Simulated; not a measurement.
A run of the program is set up as follows.

File input.yaml:

```yaml
crystal:
  lattice:
    - [2.9164117219, 0.0, 0.0]
    - [-1.4582058609, 2.525686639, 0.0]
    - [0.0, 0.0, 3.90110873]
  atoms:
    - { symbol: W, position: [0.6666666667, 0.3333333333, 0.5] }
    - { symbol: "N", position: [0.0, 0.0, 0.18175096] }
    - { symbol: "N", position: [0.0, 0.0, 0.81824904] }
hamiltonian:
  xc: rpbe
  pseudopotentials: { kind: paw }
kpoints:
  mp_grid: { grid: [10, 10, 7] }
  band_path:
    path:
      - [[0.0, 0.0, 0.0], [0.5, 0.0, 0.0], [0.3333333333, 0.3333333333, 0.0], [0.0, 0.0, 0.0], [0.0, 0.0, 0.5], [0.5, 0.0, 0.5], [0.3333333333, 0.3333333333, 0.5], [0.0, 0.0, 0.5]]
      - [[0.5, 0.0, 0.5], [0.5, 0.0, 0.0]]
      - [[0.3333333333, 0.3333333333, 0.0], [0.3333333333, 0.3333333333, 0.5]]
    npoints: 14
scf:
  occupations: { method: fermi_dirac, width: 0.05 }
  n_extra_bands: 7
output:
  forces: true
  stress: true
  eigenvalues: true
  fatbands: false
```

Potentials or basis: built-in PAW.

The run is started by

```console
$ dft run input.yaml --threads 2 --pin off --max-ram 5632MiB --backend cpu --events-out ev --progress --plain --runs-dir out
```

**Question.** Predict the largest force.

**Answer.** 0.009 eV/Å.

**Question.** What does it give for the pressure?

**Answer.** 8.3 GPa.

**Question.** Predict the band gap along the path.

**Answer.** 1.09 eV, indirect (least direct gap 1.39 eV).

Forces on the atoms (eV/Å):
```
W    0.000  0.000  0.000
N    0.000  0.000  0.009
N    0.000  0.000 -0.009
```

Caveat: the pressure holds a Pulay correction of +0.6 GPa for the finite cutoff; spin-orbit coupling is left out, which moves the levels of the heavy elements; the PAW data sets come from PBE, with cores solved anew for the run's functional, which leaves a small shift of forces and pressure.

The RPBE band structure behind this (3 atoms in its input) took 5.1 s (wall time) on 2 threads of Intel Xeon at 2.7 GHz, with a peak memory of 0.34 GiB. The host was shared with other jobs. The program was a development build.
